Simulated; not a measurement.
HfRu: what symmetry allows forces and stress to be

```yaml
crystal:
  lattice:
    - [3.19568, 0.04867, 0.04867]
    - [0.04867, 3.10000, -0.19350]
    - [0.04867, -0.19350, 3.10000]
  atoms:
    - { symbol: Hf, position: [0.98209, 0.99643, 0.99643] }
    - { symbol: Ru, position: [0.51791, 0.50357, 0.50357] }
```

Computed with DFT PBE, scalar-relativistic, plane waves, PAW.

Plane waves to 420 eV, a k mesh through Γ of 12×12×12 on the computed 2-atom cell and Gaussian smearing (0.10 eV); no spin polarisation.

This distorted cell has space group Cm, with 2 operations.

**Question.** Without a calculation: in which directions can each atom feel a force?

**Answer.** A force must be left unchanged by every operation that keeps its atom in place, so it lies in the space that those operations leave fixed. Atoms that the group maps onto each other feel forces of one size.
```json
{"atom": "Hf1", "site symmetry": "m", "operations at the site": "2", "equivalent to atom": "1", "allowed force (Cartesian)": "in the plane normal to (0.00, 0.71, -0.71)"}
{"atom": "Ru2", "site symmetry": "m", "operations at the site": "2", "equivalent to atom": "2", "allowed force (Cartesian)": "in the plane normal to (0.00, 0.71, -0.71)"}
```

That leaves 4 independent force components of 6, tied by 2 conditions that the forces sum to zero, so 2 remain. A relaxation in this cell that keeps the symmetry moves the atoms in these directions alone.

**Question.** And the stress tensor?

**Answer.** It must be invariant under the point group, which leaves 4 independent components: yy = zz, xz = xy.

**Question.** Do the computed values obey this?

**Answer.** Yes. Forces (eV/Å):
```
Hf1  1.248  0.150  0.150
Ru2 -1.248 -0.150 -0.150
```

Stress (GPa, compression positive, xx yy zz yz xz xy): 27.00 34.36 34.36 15.08 -4.88 -4.88. The program imposes the same operations on density, forces and stress, so this confirms the analysis and is no independent test of the calculation.

Spin–orbit coupling is left out, which can shift energies with elements as heavy as these.

Timing: the PBE single point behind this (2 atoms in its input) took 20 s on one thread (processor not recorded). Launch command: `dft run input.yaml --threads 1 --pin off --max-ram 1331MiB --backend cpu --events-out ev --progress --plain --runs-dir out`. The program was a development build.
